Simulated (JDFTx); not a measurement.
SiC (Moissanite 3C):

```
CELL_PARAMETERS angstrom
0.00000 2.17900 2.17900
2.17900 0.00000 2.17900
2.17900 2.17900 0.00000
ATOMIC_POSITIONS crystal
Si 0.00000 0.00000 0.00000
C 0.75000 0.75000 0.75000
```

Program: JDFTx 1.7.0 (patched build). Alike in all runs: task single point; no spin polarisation; cell as given; smearing fermi-dirac 0.05 eV.

Problem. Order these runs on this cell by their band gap on the k mesh, lowest first.
A. level LDA; potentials or basis PseudoDojo-SR-LDA-0.4.1-standard with smoothed tails; k mesh 10 × 10 × 10; cutoff (eV) 1116; SCF threshold on the energy 1e-09 Ha; mesh quality not flagged
B. level HSE06; potentials or basis PseudoDojo-SR-PBE-0.5-standard with smoothed tails; k mesh 4 × 4 × 4; cutoff (eV) 1116; SCF threshold on the energy 1e-07 Ha; mesh quality coarse
C. level r2SCAN; potentials or basis SG15-PBE-1.2 with smoothed tails; k mesh 10 × 10 × 10; cutoff (eV) 1361; SCF threshold on the energy 1e-09 Ha; mesh quality not flagged

Solution. A (1.33 eV), C (1.72 eV), B (2.20 eV).

Caveats: some runs use coarse meshes; the empty levels aren't tightly converged (some runs); this program's HSE differs a little from the usual definition (some runs); the hybrid runs on potentials with a model core (some runs).

A k mesh can miss the band edges.

Not every run made on this cell is shown here.

Wall times with 2 atoms in the input: LDA single point, 29 s; r2SCAN single point, 1.8 min; HSE06 single point, 13 min. They ran on one thread of AMD EPYC 7R43 (Zen 3). Launch command: `jdftx -c 1 -i SiC.in -o SiC.out`. This isn't a like-for-like benchmark. The hosts were shared with other jobs, which can slow a run.
